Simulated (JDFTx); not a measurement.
Here is a JDFTx 1.7.0 (patched build) calculation.

File CaF2.in:

```
lattice \
    0.0000000000     5.1608420464     5.1608420464 \
    5.1608420464     0.0000000000     5.1608420464 \
    5.1608420464     5.1608420464     0.0000000000
coords-type Lattice
ion Ca     0.0000000000     0.0000000000     0.0000000000 1
ion F      0.7500000000     0.7500000000     0.7500000000 1
ion F      0.2500000000     0.2500000000     0.2500000000 1

ion-species pseudo/Ca.upf
ion-species pseudo/F.upf
elec-cutoff 42 336
elec-ex-corr gga-x-rpbe gga-c-pbe
kpoint-folding 8 8 8
elec-smearing Fermi 0.0018374661
elec-n-bands 18
electronic-SCF nIterations 100 energyDiffThreshold 1e-09
electronic-minimize nIterations 30 energyDiffThreshold 1e-7
forces-output-coords Cartesian
lattice-minimize nIterations 40 energyDiffThreshold 1e-6

dump-name run.$VAR
dump End Ecomponents EigStats BandEigs Kpoints Forces Stress
```

Potentials or basis: PseudoDojo-SR-PBE-0.5-standard.

Command:

```console
$ jdftx -c 1 -i CaF2.in -o CaF2.out
```

Task: Estimate the relaxed cell.

Result: a = 3.957 Å, b = 3.957 Å, c = 3.957 Å, α = 60.00°, β = 60.00°, γ = 60.00°.

Task: What does it give for the space group after relaxing (to 0.05 Å)?

Result: Fm-3m (No. 225).

Task: Predict the relaxed volume.

Result: 14.61 Å³/atom.

Task: Estimate the Loewdin charges.

Result: Ca +1.74; F -0.78 e.

Final structure:
```yaml
crystal:
  lattice:
    - [0.00000, 2.79827, 2.79827]
    - [2.79827, 0.00000, 2.79827]
    - [2.79827, 2.79827, 0.00000]
  atoms:
    - { symbol: Ca, position: [0.00000, 0.00000, 0.00000] }
    - { symbol: F, position: [0.75000, 0.75000, 0.75000] }
    - { symbol: F, position: [0.25000, 0.25000, 0.25000] }
```

Caveat: the plane waves are those of the starting cell, so after so large a change of volume the result is rough; the potentials were made for another functional, which shifts forces and pressure. Zero-point motion and thermal expansion aren't in these numbers.

The RPBE cell relaxation behind this (3 atoms in its input) needed 7.7 min (wall time) on one thread of Arm Neoverse V1. The host was shared, so the time is rough.
